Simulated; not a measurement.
**From barrier to diffusion: H in AlAs**

The calculation used DFT PBE, scalar-relativistic, plane waves, PAW. Run with 420 eV cutoff, 2×3×3 k-mesh, shifted by half a step, Gaussian smearing of 0.02 eV, collinear spin.

Host crystal, relaxed:

```cif
data_structure
_symmetry_space_group_name_H-M 'P 1'
_symmetry_Int_Tables_number 1
_cell_length_a 4.0417
_cell_length_b 4.0417
_cell_length_c 6.6412
_cell_angle_alpha 90.000
_cell_angle_beta 90.000
_cell_angle_gamma 120.000
_cell_volume 93.95
loop_
_atom_site_label
_atom_site_type_symbol
_atom_site_fract_x
_atom_site_fract_y
_atom_site_fract_z
_atom_site_occupancy
Al1 Al 0.33333 0.66667 0.00070 1
Al2 Al 0.66667 0.33333 0.50070 1
As1 As 0.33333 0.66667 0.37530 1
As2 As 0.66667 0.33333 0.87530 1
```

In a supercell of 12 host sites, interstitial H hops to an equivalent place, moving 3.32 Å. Climbing-image nudged elastic band at fixed cell; the order of the saddle wasn't checked, and the small cell leaves errors of about a tenth of an eV. Zero-point motion and tunnelling, which matter for H, are left out.

```
image path (Å) E − E(0) (eV)
    0      0.00          0.000
    1      0.55          0.052
    2      1.10          0.276
    3      1.65          0.361
    4      2.23          0.308
    5      2.80          0.135
    6      3.38          0.000
```

Q: What are the barriers forward and back, and what attempt frequency does the shape suggest?

A: Forward 0.36 eV, back 0.36 eV, the ends being level. For a sinusoidal profile E_b sin²(πx/l), with the H atom alone moving, ν = (1/l)√(E_b/2m) = 1.3×10¹³ s⁻¹, within an order of magnitude of the customary 10¹³ s⁻¹; a true prefactor needs the vibrations at the minimum and at the saddle.

Q: With ν = 10¹³ s⁻¹, give the forward jump rate along this one path, the wait 1/k for that jump, the diffusivity D ≈ l²k and the distance √(Dt) covered in an hour at 300, 600 and 1000 K, taking the host as solid throughout.

A: k = ν exp(−E_b/k_BT):
```csv
T (K),k (1/s),wait (s),D (cm²/s),√(Dt) in 1 h (nm)
300,8.6×10⁶,1.2×10⁻⁷,9.5×10⁻⁹,5.8×10⁴
600,9.3×10⁹,1.1×10⁻¹⁰,1.0×10⁻⁵,1.9×10⁶
1000,1.5×10¹¹,6.6×10⁻¹²,1.7×10⁻⁴,7.8×10⁶
```

D = l²k holds for six equivalent jumps in three dimensions (z l²k/6) and is a scale otherwise. Long-range transport needs a connected net of such jumps, and traps slow it. D is that of an interstitial already there. An error of 0.1 eV in the barrier changes k by a factor of 48 at 300 K and 3.2 at 1000 K.

Cost: 1 run of about 7.4 core-minutes, on Oxide Virtual Turin-like Processor (Zen 5) (shared hosts).